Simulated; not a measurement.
Runs of the program on SiC (Moissanite 3C). Symmetry: F-43m, No. 216, cubic system. Conventional cell: a = 4.358 Å, b = 4.358 Å, c = 4.358 Å, α = 90.00°, β = 90.00°, γ = 90.00°. Si (site symmetry -43m) has 4 C at 1.89 Å as nearest neighbours. Around C (site symmetry -43m) lie 4 Si at 1.89 Å.

| task | level | potentials or basis | cell | k mesh | cutoff (eV) | basis error allowed | gap on the mesh (eV) | pressure (GPa) | relaxed volume (Å³/atom) |
| --- | --- | --- | --- | --- | --- | --- | --- | --- | --- |
| relaxation of cell and atoms | BLYP | all-electron LAPW, scalar-relativistic | relaxed | 10 × 10 × 10 | - | 0.001 eV/atom | 1.73 | 0.0 | 10.74 |
| relaxation of cell and atoms | PBEsol+D4 | all-electron LAPW, scalar-relativistic | relaxed | 10 × 10 × 10 | - | 0.001 eV/atom | 1.23 | 0.0 | 10.22 |
| relaxation of cell and atoms | revPBE+D3(BJ) | all-electron LAPW, scalar-relativistic | relaxed | 10 × 10 × 10 | - | 0.001 eV/atom | 1.35 | 0.0 | (a) |
| relaxation of cell and atoms | BLYP+D3(BJ) | all-electron LAPW, scalar-relativistic | relaxed | 10 × 10 × 10 | - | 0.001 eV/atom | (b) | 0.0 | 10.24 |
| band structure | revPBE | all-electron LAPW, scalar-relativistic | as given | 10 × 10 × 10 | 348 | 0.001 eV/atom | 1.36 | 5.7 | - |
| relaxation of cell and atoms | PBE+D4 | all-electron LAPW, scalar-relativistic | relaxed | 10 × 10 × 10 | - | 0.001 eV/atom | 1.35 | 0.0 | 10.30 |
| single point | HSE06 | all-electron PAW datasets made for the crystal | as given | 8 × 8 × 8 | 430 | - | 2.23 | - | - |

Alike in all rows: no spin polarisation; smearing fermi-dirac 0.05 eV.

Fill in the values left out.

(a) 10.17; (b) 1.69.

A k mesh can miss the band edges.

Not every run made on this cell is shown here.

Wall times with 2 atoms in the input: PBEsol+D4 cell relaxation, 14 s; revPBE band structure, 14 s; BLYP cell relaxation, 22 s; revPBE+D3(BJ) cell relaxation, 24 s; PBE+D4 cell relaxation, 36 s; BLYP+D3(BJ) cell relaxation, 38 s; HSE06 single point, 6.3 min. They ran on one thread of various Arm Neoverse and Intel Xeon processors. Launch command: `dft run input.yaml --threads 1 --pin off --max-ram 3072MiB --backend cpu --events-out ev --progress --plain --runs-dir out`. This isn't a like-for-like benchmark. The hosts were shared, and the program was a development build.
